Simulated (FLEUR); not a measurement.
Runs of FLEUR MaX-R8.1 (later development tree) on MgBr2. Symmetry: P-3m1, No. 164, trigonal system. The conventional cell has a = 3.810 Å, b = 3.810 Å, c = 6.260 Å, α = 90.00°, β = 90.00°, γ = 120.00°. Br (site symmetry 3m) has 3 Mg at 2.70 Å as nearest neighbours. Mg (site symmetry -3m) is surrounded by 6 Br at 2.70 Å. 

| task | level | gmax | muffin-tin radii | max iterations | mixing factor | mixer | kmax | gap on the mesh (eV) |
| --- | --- | --- | --- | --- | --- | --- | --- | --- |
| band structure | r2SCAN | 13.7 1/bohr | Br 2.51, Mg 2.21 bohr | 80 | 0.05 | Anderson | 4.43 1/bohr | (a) |
| band structure | PBEsol | 13.7 1/bohr | Br 2.51, Mg 2.21 bohr | 60 | 0.05 | Anderson | 4.43 1/bohr | 4.12 |
| single point | PBEsol | 14.1 1/bohr | Br 2.43, Mg 2.15 bohr | 60 | 0.05 | Anderson | 4.56 1/bohr | 4.12 |
| band structure | LDA | 13.7 1/bohr | Br 2.51, Mg 2.21 bohr | 60 | 0.05 | Anderson | 4.43 1/bohr | 3.94 |

Alike in all rows: potentials or basis all-electron, FLAPW; no spin polarisation; cell as given; k mesh 8 × 8 × 5; smearing fermi-dirac 0.05 eV.

**Question.** Fill in the values left out.

**Answer.** (a) 5.11.

Caveats: the meta-GGA is that of a development version, with a GGA for the radial functions and cores and without core tails (some runs); an odd mesh through Γ misses points on the zone boundary, where band edges often lie (some runs).

A k mesh can miss the band edges, and the runs leave out spin-orbit coupling on Br.

Not every run made on this cell is shown here.

Wall time of the runs with 3 atoms in the input: LDA band structure, 50 s; PBEsol band structure, 70 s; r2SCAN band structure, 70 s; PBEsol single point, 86 s. They ran on 4 MPI ranks of various Arm Neoverse and Intel Xeon processors. Launch command of the longest: `inpgen -f crystal.txt -profile fastHighL; mpirun -n 4 fleur_MPI -pe_per_kpt 1`. The times give a sense of scale, and aren't a controlled comparison. The hosts were shared with other jobs, which can slow a run.
